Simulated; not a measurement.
Here is a calculation.

File input.yaml:

```yaml
crystal:
  lattice:
    - [2.2698330372, 1.3104887151, 7.4013705548]
    - [-2.2698330372, 1.3104887151, 7.4013705548]
    - [0.0, -2.6209774301, 7.4013705548]
  atoms:
    - { symbol: Sb, position: [0.624691, 0.624691, 0.624691] }
    - { symbol: In, position: [0.495133, 0.495133, 0.495133] }
    - { symbol: In, position: [0.004911, 0.004911, 0.004911] }
    - { symbol: As, position: [0.125265, 0.125265, 0.125265] }
hamiltonian:
  xc: pbesol
  pseudopotentials: { kind: paw }
kpoints:
  mp_grid: { grid: [6, 6, 6] }
scf:
  occupations: { method: fermi_dirac, width: 0.05 }
phonons:
  method: dfpt
```

Potentials or basis: built-in PAW.

Run with:

```bash
$ dft run input.yaml --threads 2 --pin off --max-ram 5632MiB --backend cpu --events-out ev --progress --plain --runs-dir out
```

(1) What does it give for the highest phonon frequency at Γ?

(2) Estimate the band gap on the k mesh.

Results:

(1) 190 cm⁻¹.

(2) none (metal or under the smearing width).

A run of the PBEsol phonon calculation behind this took 4.4 min (wall time) on 2 threads of Arm Neoverse V2, with a peak memory of 1.5 GiB. The host was shared, and the program was a development build.
